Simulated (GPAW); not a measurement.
Runs of GPAW 26.7.0 on Mo2SeS3. It takes space group P3m1 (No. 156, trigonal). The conventional cell has a = 3.217 Å, b = 3.217 Å, c = 13.092 Å, α = 90.00°, β = 90.00°, γ = 120.00°. Around Mo (site symmetry 3m) lie 3 S at 2.41 Å and 3 Se at 2.52 Å. Mo (site symmetry 3m) is surrounded by 6 S at 2.41 Å. Around Se (site symmetry 3m) lie 3 Mo at 2.52 Å. Around S (site symmetry 3m) lie 3 Mo at 2.41 Å. S (site symmetry 3m) is surrounded by 3 Mo at 2.41 Å. S (site symmetry 3m) has 3 Mo at 2.41 Å as nearest neighbours. The cell comes from a database or a generator and needn't be the stable form of this composition.

```csv
task,level,potentials or basis,U,k mesh,band path,band points,mesh quality,gap on the mesh (eV),pressure (GPa),largest force (eV/Å)
band structure,PBEsol,"PAW data sets generated in the run's folder for this functional, pw",-,7 × 7 × 2,"GMKGALHA,LM,KH",80,not flagged,(a),-3.2,0.16
band structure,LDA,"the program's PAW data sets (release 1.2.1) made for this functional, pw",-,6 × 6 × 2,"GMKGALHA,LM,KH",80,not flagged,(b),(c),0.39
band structure,PBEsol+U,"PAW data sets generated in the run's folder for this functional, pw",Mo d U = 2 eV,7 × 7 × 2,"GMKGALHA,LM,KH",80,not flagged,1.03,-3.0,0.13
band structure,PBEsol+U,"PAW data sets generated in the run's folder for this functional, pw",Mo d U = 1 eV,7 × 7 × 2,"GMKGALHA,LM,KH",80,not flagged,1.04,(d),0.14
```

Alike in all rows: no spin polarisation; cell as given; cutoff (eV) 600; smearing fermi-dirac 0.05 eV.

Question: Fill in the values left out.

Answer: (a) 1.05; (b) 0.77; (c) -6.0; (d) -3.1.

Caveats: the mesh misses the band edges, which the band path finds closer together (some runs); this functional lacks dispersion, which binds the layers, so the pressure and a relaxed spacing across them are unreliable (some runs).

A k mesh can miss the band edges, and the runs leave out spin-orbit coupling on Mo, Se.

Not every run made on this cell is shown here.

Wall-clock times with 6 atoms in the input: PBEsol+U band structure (2 runs), 4.3 min each on one thread of Arm Neoverse V2; PBEsol band structure, 4.3 min on one thread of Arm Neoverse V2; LDA band structure, 4.9 min on one thread of Arm Neoverse V1. Each time covers all that its run computed. The hosts were shared, so the times are rough.
